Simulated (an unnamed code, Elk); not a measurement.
**Field gradients against strain in MgS**

```
CELL_PARAMETERS angstrom
0.00000 2.60165 2.60165
2.60165 0.00000 2.60165
2.60165 2.60165 0.00000
ATOMIC_POSITIONS crystal
Mg 0.00000 0.00000 0.00000
S 0.50000 0.50000 0.50000
```

Atoms are numbered in the order listed.

The cell is COD entry 9008672, as deposited and not checked against the literature; nothing was relaxed.

All numbers below come from Elk 11.2.3 with local patches, DFT, PBE, all-electron APW+lo, Dirac cores, scalar-relativistic bands.

Sampling and basis: a Γ-centred 8×8×8 k mesh, Fermi–Dirac smearing of 0.0272 eV, R·Kmax = 8 on the mean sphere radius, lmax = 10, no spin polarisation; local orbitals for empty d or f shells were added to the species files; the unnamed code's LAPW agrees with Elk's plain run of this crystal within 0.15 eV in the gap (where the two part, Elk's levels and gaps are left out).

The strain is applied along the Cartesian axes of the cell as listed (the other components stay zero). Fractional coordinates are held (clamped ions).

The columns are Cartesian components of the electric field gradient at the nuclei, in 10²¹ V/m².

Only quantities that a quadratic follows smoothly over the whole series are listed; rougher ones are left out.

| εzz | Vzz at Mg1 | Vzz at S2 |
| --- | --- | --- |
| -0.0300 | -0.57 | -0.30 |
| -0.0200 | -0.37 | -0.18 |
| -0.0100 | -0.18 | -0.07 |
| 0.0000 | 0.00 | 0.00 |
| 0.0300 | 0.50 | 0.19 |

(1) Fit the series and give the gradient–strain slopes.

(2) One run, at εzz = 0.0200, is withheld. Predict its row.

## Answers

(1) Least-squares fits y = p0 + p1 x + p2 x² to the rows give Vzz at Mg1: p1 = 17.8, p2 = -40; Vzz at S2: p1 = 8.1, p2 = -70. The slopes p1 are in 10²¹ V/m² per unit strain, for clamped ions.

(2) The fits give 0.34, 0.14; the run gave 0.34, 0.14.

Wall-clock times with 2 atoms in the input: unnamed code, 5.9 s, on one thread of Arm Neoverse N1 or Intel Xeon Platinum 8375C (Ice Lake), where recorded. The times give a sense of scale. Some hosts were shared, so the times are rough. The unnamed code was a development build.
